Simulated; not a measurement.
Structure: a 20-atom cell of LaGaO3 (Pnma) from a materials database, at its r2SCAN minimum. La is surrounded by 12 O at 2.41–3.16 Å; Ga is surrounded by 6 O at 1.98 Å; O is surrounded by 2 Ga at 1.98 Å and 4 La at 2.47–3.16 Å; O is surrounded by 2 Ga at 1.98 Å and 4 La at 2.41–3.12 Å.

Space group Pnma (No. 62). a = 5.501 Å, b = 7.782 Å, c = 5.522 Å, α = 90.00°, β = 90.00°, γ = 90.00°
```
atom  site  symmetry       x       y       z
  La    4c       .m.  0.4797  0.7500  0.4947
  Ga    4b        -1  0.5000  0.5000  0.0000
   O    8d         1  0.2738  0.4629  0.7267
   O    4c       .m.  0.4914  0.2500  0.0693
```

The questions ask for values computed with an electronic-structure code on this geometry. The values are computed, non-magnetic, and not measurements.

Given (6×4×6 mesh): With r2SCAN the valence top lies at U and the conduction bottom at Γ, 4.39 eV higher; the smallest vertical gap, at Γ, is 4.51 eV.

Problem. How does the gap change from r2SCAN to PBE (6×4×6)?

Solution. PBE gives an indirect gap of 3.67 eV, from U to Γ; the least direct gap is 3.79 eV at Γ. The gap differs by -0.72 eV from r2SCAN's.

Problem. What does PBE+SOC give for the gap (6×4×6 mesh)?

Solution. The PBE+SOC gap is indirect, 3.67 eV (U to Γ), below the direct gap of 3.79 eV at Γ. Spin-orbit coupling itself accounts for 0.00 eV. The gap differs by -0.72 eV from r2SCAN's.

Problem. What does HSE06 give for the gap (4×2×4 mesh)?

Solution. The HSE06 gap is indirect, 5.42 eV (U to Γ), below the direct gap of 5.51 eV at Γ. The gap differs by +1.03 eV from r2SCAN's.

Problem. What does PBE0 give for the gap (4×2×4 mesh)?

Solution. With PBE0 the valence top lies at U and the conduction bottom at Γ, 6.16 eV higher; the smallest vertical gap, at Γ, is 6.24 eV. The gap differs by +1.77 eV from r2SCAN's.

Problem. How strongly does the crystal screen a field with clamped ions (r2SCAN)?

Solution. The clamped-ion dielectric constant comes out as 4.59, 4.58 and 4.73 along x, y and z. Born charges, averaged over directions: La +4.29, Ga +3.34, O -2.55 e. The program notes that the ground state's band table doesn't vouch for all the bands that the response reads.

Problem. What do these levels agree on?

Solution. r2SCAN covers 41 % of the step from PBE to HSE06. For gaps to 0.1 eV, spin-orbit coupling (up to 0.01 eV here) can be left out. Among these functionals the gap stays indirect.

Only the levels marked +SOC include spin-orbit coupling.

The meshes of the hybrids are coarse, so their gaps aren't converged to the digits shown.

Time and hardware: 8 timed runs behind this (inputs of 20 atoms) took 17 s to 3.4 min of wall time each (median 34 s), on one NVIDIA H100 GPU, with 2 threads of AMD EPYC 7R13 (Zen 3). Of these: PBE relaxation, 17 s; PBE band structure, 18 s; r2SCAN single point, 21 s; r2SCAN relaxation, 39 s; HSE06 single point, 3.1 min; PBE0 single point, 3.4 min. The times give a sense of scale, and aren't a controlled comparison. The hosts were shared, so the times are rough. The program was a development build.
